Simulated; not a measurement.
**SrAs2Rh2: competing structures**

Theory: DFT PBEsol, scalar-relativistic, plane waves, PAW. Settings: cutoff 420 eV, Γ-centred meshes no coarser than 0.19 Å⁻¹ for metals and 0.3 Å⁻¹ for insulators (2π included), Gaussian smearing.

These are static lattice energies at zero pressure. Only the structures computed here compete, so a lower one can exist. For metals, differences of a few meV/atom aren't resolved. No run is spin-polarised.

```
#   started from       space group  atoms  V (Å³/atom)  ΔE (meV/atom)  gap on mesh (eV)
1  database cell  I4/mmm (No. 139)      5         19.2              0              0.00
2  ThCr2Si2 type  I4/mmm (No. 139)      5         18.9            160              0.00
```

The lowest structure: Space group I4/mmm (No. 139), tetragonal, a = 4.025 Å, c = 11.881 Å. Sr has 8 As at 3.26 Å and 8 Rh at 3.59 Å (next Sr at 4.03 Å); around As lie 4 Rh at 2.44 Å; around Rh lie 4 As at 2.44 Å and 4 Rh at 2.85 Å. Its energy against the elements is -0.81 eV/atom. The zero of energy is the lowest elemental structures computed at the same level; no fitted shifts are applied.

```cif
data_structure
_symmetry_space_group_name_H-M 'I4/mmm'
_symmetry_Int_Tables_number 139
_cell_length_a 4.0252
_cell_length_b 4.0252
_cell_length_c 11.8811
_cell_angle_alpha 90.000
_cell_angle_beta 90.000
_cell_angle_gamma 90.000
_cell_volume 192.50
loop_
_atom_site_label
_atom_site_type_symbol
_atom_site_symmetry_multiplicity
_atom_site_Wyckoff_symbol
_atom_site_fract_x
_atom_site_fract_y
_atom_site_fract_z
_atom_site_occupancy
Sr1 Sr 2 a 0.00000 0.00000 0.00000 1
As1 As 4 e 0.00000 0.00000 0.36610 1
Rh1 Rh 4 d 0.50000 0.00000 0.25000 1
```

The second: Space group I4/mmm (No. 139), tetragonal, a = 4.485 Å, c = 9.410 Å. Around Sr lie 8 As at 3.25 Å and 10 Rh at 3.36–3.44 Å; As has 4 Rh at 2.46 Å; Rh has 4 As at 2.46 Å and 1 Rh at 2.68 Å.

Run times: 8 of the runs behind this took 2 s to 4 min of wall time each (median 35 s), on 1 to 4 threads of various AMD EPYC, Arm Neoverse and Intel Xeon processors (where recorded). Launch command of the longest: `dft run input.yaml --threads 1 --pin off --max-ram 2560MiB --backend cpu --events-out ev --progress --plain --runs-dir out`. Some hosts were shared with other jobs. The program was a development build.
